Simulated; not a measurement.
This log comes from an electronic-structure code, run on Pb₃GeO₅ (Cmm2) from a database structure. The cell was relaxed beforehand with r2SCAN+rVV10.

The cell given to it:
```
CELL_PARAMETERS angstrom
3.71477 -3.77667 0.00000
3.71477 3.77667 0.00000
0.00000 0.00000 5.43905
ATOMIC_POSITIONS crystal
Ge 0.00000 0.00000 0.48281
Pb 0.50000 0.50000 0.45303
Pb 0.50000 0.00000 0.97795
Pb 0.00000 0.50000 0.97795
O 0.81314 0.18686 0.28990
O 0.80895 0.80895 0.67238
O 0.19105 0.19105 0.67238
O 0.18686 0.81314 0.28990
O 0.50000 0.50000 0.03363
```

Abridged output:
```
scf.n_extra_bands = 6 over 43 filled bands (N_el = 86.0): the run solves 49 bands
Pseudopotential: Ge, paw, valence charge 14, recommended cutoff 500 eV (meta_gga)
Pseudopotential: Pb, paw, valence charge 14, recommended cutoff 500 eV (meta_gga)
Pseudopotential: O, paw, valence charge 6, recommended cutoff 500 eV (meta_gga)
Functional definition: r2SCAN
Crystal: 9 atoms, lattice volume = 152.614 Å³
Basis set: ecut = 500 eV, 3871 PW (Γ)
Bands: 49, of which v1, the nominal top of the filled ones, is band 43 counted from 1 (42 counted from 0)
Symmetry: 4 space group operations
Space group: Cmm2 (ITA 35)
k-points: 52 of 216 (time reversal used)
SCF 1 converged in 9 iterations: F = -42907.479981 eV  dr2 = 3.10e-8
NSCF: frozen V_eff on 9 k-points
Free energy (F): -42907.479981 eV
Fermi energy:    8.189145 eV
--- Per-component energies (eV) ---
  E_band       = -358.484499
  E_kinetic    = 1850.242017
  E_local      = -7554.109818
  E_nonlocal   = 1717.666021
  E_hartree    = 3061.310325
  E_xc         = -1063.724005
  E_vxc        = -1034.963992
  E_paw        = -34129.058127
  E_vpaw       = -1529.758796
  E_vtau       = 69.812377
  E_ewald      = -6791.462533
  E_core_change = 1.651037
--- Forces (eV/Å), atoms counted from 1 ---
  atom   1  Ge      0.00000      0.00000    -0.00232
  atom   2  Pb      0.00000      0.00000    -0.00925
  atom   3  Pb      0.00000      0.00000      0.00616
  atom   4  Pb      0.00000      0.00000      0.00616
  atom   5  O       0.00000    -0.03098      0.02324
  atom   6  O       0.03045      0.00000    -0.02103
  atom   7  O     -0.03045      0.00000    -0.02103
  atom   8  O       0.00000      0.03098      0.02324
  atom   9  O       0.00000      0.00000    -0.00516
--- Stress (GPa, compression-positive) ---
        1.228061       0.000000       0.000000
        0.000000       1.221315       0.000000
        0.000000       0.000000       1.207525
  P = ⅓ Tr σ = 1.2190 GPa (12.190 kbar)
--- Band table (eV; the first three rows and the last of 52) ---
  k-point 0: bands = […, 5.2624, 5.9797, 6.0808, 6.3673, 6.7754, 7.1818, 11.1254, 11.2671, 11.4876, 14.1710, …]
  k-point 1: bands = […, 5.5531, 6.0588, 6.2119, 6.3894, 7.0348, 7.3257, 11.1261, 11.2219, 11.5985, 13.9733, …]
  k-point 2: bands = […, 5.6519, 6.2384, 6.5107, 6.6836, 7.4160, 7.7072, 10.9041, 11.4916, 11.9295, 13.3801, …]
  k-point 51: bands = […, 5.7110, 5.7588, 5.7921, 7.6268, 7.7294, 8.0081, 10.2664, 11.3818, 11.5773, 11.7771, …]
```

bands.tsv, columns around the gap (it counts bands from 0):
```tsv
# k_distance	band_38	band_39	band_40	band_41	band_42	band_43	band_44	band_45	band_46
# fermi_ev = 8.189145
# [0, 0, 0] at k_distance = 0.000000
# [0.5, -0.5, 0] at k_distance = 0.831843
# [0.5081272511, -0.4918727489, 0] at k_distance = 0.845589
# [0.4918727489, 0.4918727489, 0] at k_distance = 2.012392
# [0, 0, -0.5] at k_distance = 3.025196
# [0.4918727489, 0.4918727489, -0.5] at k_distance = 3.857152
# [0.5081272511, -0.4918727489, -0.5] at k_distance = 5.023955
# [0.5, -0.5, -0.5] at k_distance = 5.037702
# [0.5, 0, 0] at k_distance = 5.865600
# levels_relative_to = fermi_ev
0.000	-2.209	-2.108	-1.822	-1.414	-1.007	2.936	3.078	3.298	5.982
0.832	-1.690	-1.587	-1.446	-0.139	-0.003	2.067	3.399	4.231	4.384
0.846	-1.688	-1.587	-1.446	-0.141	-0.003	2.068	3.401	4.232	4.383
2.012	-1.688	-1.587	-1.446	-0.141	-0.003	2.068	3.401	4.232	4.383
3.025	-1.805	-1.588	-1.257	-0.617	-0.238	2.694	3.517	4.101	4.560
3.857	-2.428	-2.395	-0.565	-0.458	-0.182	2.080	3.193	3.389	3.586
5.024	-2.428	-2.395	-0.565	-0.458	-0.182	2.080	3.193	3.389	3.586
5.038	-2.430	-2.397	-0.562	-0.460	-0.181	2.077	3.193	3.388	3.588
5.866	-1.729	-1.688	-1.145	-0.374	-0.169	2.719	3.824	3.884	4.038
```
In order the rows are Γ, Y, C₀, Σ₀, Z, A₀, E₀, T, S.

Problem. Write the input file that gave this output.

Solution.
```yaml
crystal:
  # lattice and atoms as above
kpoints:
  mp_grid: { grid: [6, 6, 6] }
  band_path:
    path:
      - [0.0, 0.0, 0.0]
      - [0.5, -0.5, 0.0]
      - [0.5081272511, -0.4918727489, 0.0]
      - [0.4918727489, 0.4918727489, 0.0]
      - [0.0, 0.0, -0.5]
      - [0.4918727489, 0.4918727489, -0.5]
      - [0.5081272511, -0.4918727489, -0.5]
      - [0.5, -0.5, -0.5]
      - [0.5, 0.0, 0.0]
    npoints: 1
hamiltonian:
  xc: r2scan
scf:
  occupations: { method: fixed }
  n_extra_bands: 6
output:
  forces: true
  stress: true
  eigenvalues: true
```
The term E_vtau belongs to a meta-GGA, which reads the kinetic-energy density. A single point prints forces and stress when the output block asks for them. Keys that aren't typed take their defaults; thresholds and the kind of smearing can't be read off these lines.

Run as `dft run input.yaml --threads 4 --pin off --max-ram 6451MiB --backend cpu --events-out ev --progress --plain --runs-dir out`. Wall time 48 s on 4 threads of Intel(R) Xeon(R) Processor @ 2.50GHz (Skylake/Cascade Lake), on a shared host, load about 0.9 per core; peak host memory 0.93 GiB.

The values are computed, spin-unpolarised, and not measurements.

Spin-orbit coupling is left out; in compounds of Pb, Bi, Tl or Hg it can lower a gap by up to about 1 eV, split its edges or invert the bands.
